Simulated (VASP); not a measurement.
Ga2S3:

```
Ga S
1.0
     5.55350   -3.19750    0.00000
     5.55350    3.19750    0.00000
    -3.63392    0.00000    6.00742
Ga S
4 6
Direct
  0.63979 0.44447 0.12512
  0.44447 0.63979 0.62512
  0.26820 0.13232 0.11559
  0.13232 0.26820 0.61559
  0.90890 0.08110 0.98380
  0.08110 0.90890 0.48380
  0.43030 0.24530 0.49990
  0.24530 0.43030 0.99990
  0.59010 0.75810 0.00840
  0.75810 0.59010 0.50840
```

```yaml
Program: VASP 6.6.1
Task: relaxation of cell and atoms
Functional: PBE
Potentials_or_basis: VASP PAW PBE potentials, release 64 (Ga, S)
Cutoff: 300 eV
k_mesh: 3 × 3 × 3
Occupations: gaussian, width 0.03 eV
Spin: no spin polarisation
```

At the start: pressure 4.6 GPa; volume 21.34 Å³/atom.

Task: How do energy, volume and symmetry change on relaxing?

Result: Over 27 steps the energy falls by 17.6 meV/atom and the volume is 22.80 Å³/atom (+6.9 %); space group Cc (No. 9, to 0.05 Å).

Step by step:
| step | energy change (eV) | largest force (eV/Å) | pressure (GPa) | volume (Å³) |
| --- | --- | --- | --- | --- |
| 1 | 0.0000 | 0.5517 | 4.62 | 213.35 |
| 2 | -0.0655 | 0.7474 | -2.76 | 232.91 |
| 3 | -0.1616 | 0.2310 | 0.13 | 224.00 |
| 4 | -0.1667 | 0.0778 | 0.04 | 224.89 |
| 5 | -0.1667 | 0.0817 | 0.03 | 224.96 |
| 6 | -0.1688 | 0.0740 | 0.04 | 225.30 |
| 7 | -0.1714 | 0.0887 | 0.08 | 226.32 |
| 8 | -0.1729 | 0.0634 | 0.02 | 226.81 |
| 9 | -0.1738 | 0.0382 | -0.07 | 227.57 |
| 10 | -0.1741 | 0.0305 | 0.01 | 227.48 |
| 11 | -0.1742 | 0.0351 | 0.05 | 227.43 |
| 12 | -0.1745 | 0.0295 | 0.02 | 227.60 |
| 13 | -0.1747 | 0.0274 | -0.04 | 227.86 |
| 14 | -0.1750 | 0.0233 | -0.03 | 227.88 |
| 15 | -0.1752 | 0.0328 | 0.00 | 227.93 |
| 16 | -0.1755 | 0.0165 | 0.00 | 227.94 |
| 17 | -0.1755 | 0.0208 | 0.00 | 227.94 |
| 18 | -0.1756 | 0.0202 | 0.00 | 227.93 |
| 19 | -0.1757 | 0.0223 | 0.01 | 227.89 |
| 20 | -0.1758 | 0.0157 | 0.01 | 227.91 |
| 21 | -0.1759 | 0.0179 | 0.00 | 227.94 |
| 22 | -0.1759 | 0.0169 | 0.00 | 227.93 |
| 23 | -0.1759 | 0.0115 | 0.00 | 227.94 |
| 24 | -0.1760 | 0.0152 | -0.01 | 227.95 |
| 25 | -0.1760 | 0.0122 | 0.01 | 227.92 |
| 26 | -0.1760 | 0.0126 | 0.03 | 227.90 |
| 27 | -0.1760 | 0.0058 | -0.01 | 228.03 |

Final structure:
```yaml
crystal:
  lattice:
    - [5.70559, -3.27032, 0.02272]
    - [5.70559, 3.27032, 0.02272]
    - [-3.70879, 0.00000, 6.09566]
  atoms:
    - { symbol: Ga, position: [0.63871, 0.44378, 0.12611] }
    - { symbol: Ga, position: [0.44378, 0.63871, 0.62611] }
    - { symbol: Ga, position: [0.26633, 0.13475, 0.11603] }
    - { symbol: Ga, position: [0.13475, 0.26633, 0.61603] }
    - { symbol: S, position: [0.90848, 0.08728, 0.97991] }
    - { symbol: S, position: [0.08728, 0.90848, 0.47991] }
    - { symbol: S, position: [0.42772, 0.24833, 0.50051] }
    - { symbol: S, position: [0.24833, 0.42772, 0.00051] }
    - { symbol: S, position: [0.58504, 0.75816, 0.01025] }
    - { symbol: S, position: [0.75816, 0.58504, 0.51024] }
```

Caveat: the cutoff is under 1.25 times the usual one of these potentials, so pressure, stress and relaxed cells hold a basis-set (Pulay) error.

Timing: the PBE cell relaxation behind this (10 atoms in its input) took 4.3 min (wall time) on 4 MPI ranks of Intel Xeon Platinum 8259CL (Skylake/Cascade Lake). The command was `mpirun -np 4 vasp_std > vasp.out`. The host was shared, so the time is rough.
